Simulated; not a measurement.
# Nb: the effect of functional

Nb:

```
Nb
1.0
     0.00000    2.15648    2.15648
     2.15648    0.00000    2.15648
     2.15648    2.15648    0.00000
Nb
1
Direct
  0.00000 0.00000 0.00000
```

This isn't the form of Nb at room conditions, which is bcc.

The cell isn't the ideal one: volume scaled by 1.06.

Alike in all runs:

```yaml
Program: an electronic-structure code
Task: single point
Potentials_or_basis: all-electron LAPW, scalar-relativistic
Cutoff: 192 eV (chosen from the basis error)
Basis_error_allowed: 0.001 eV/atom
k_mesh: 11 × 11 × 11
Occupations: fermi-dirac, width 0.05 eV
Spin: no spin polarisation
```

```csv
functional,pressure (GPa)
LDA,?
PBEsol,-15.0
r2SCAN,-10.5
```

Question: What does the run with functional LDA give?

Answer: Pressure -18.3 GPa.

Wall times: PBEsol single point, 3.9 s; LDA single point, 3.9 s; r2SCAN single point, 5.3 s. They ran on one thread of Arm Neoverse V1. This isn't a like-for-like benchmark. The hosts were shared with other jobs. The program was a development build.
